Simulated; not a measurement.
# Which way does Na2S + Li2Se ⇌ Na2Se + Li2S run?

Plane-wave DFT with scalar-relativistic PAW potentials, cutoff 420 eV, Γ-centred meshes chosen by cell and gap, Gaussian smearing with energies taken to zero width. Every cell was relaxed (cell and atoms) in a run of its own, within the symmetry of its start. Functional: PBEsol.

Total energies hold large constants for each element; a whole number of eV per atom of each element is taken off below, which cancels in a balanced reaction.

```tsv
compound	lowest structure computed	structures tried	V (Å³/atom)	gap on mesh (eV)	E (eV per formula unit, common shift removed)
Na2S	Fm-3m	1	22.90	2.43	-2.8458
Li2Se	Fm-3m	1	17.51	2.82	-3.9753
Na2Se	Fm-3m	1	25.88	2.00	-3.0769
Li2S	Fm-3m	1	15.07	3.20	-3.9613
```

Question: Work out the reaction energy at 0 K.

Answer: ΔE = E(Na2Se) + E(Li2S) − E(Na2S) − E(Li2Se) = -0.217 eV, or -21 kJ per mole of reaction (-36 meV/atom). The right side is lower: Na takes Se and Li takes S. The smaller cation ends with the smaller anion, the pairing that gives the greater sum of ionic lattice energies, which go as 1/(r₊ + r₋). All four are computed as solids; where they are solids at ordinary conditions entropy changes little. A lower structure that wasn't tried would shift the value, and mixed crystals may lie lower than either side.

Time and hardware: 4 timed runs behind this (PBEsol cell relaxation; inputs of 3 atoms) took 1.2 to 7.2 s of wall time each, on 1 to 4 threads of various Arm Neoverse and Intel Xeon processors. Launch command of the longest: `dft run input.yaml --threads 4 --pin off --max-ram 11264MiB --backend cpu --events-out ev --progress --plain --runs-dir out`. The hosts were shared, so the times are rough. The program was a development build.
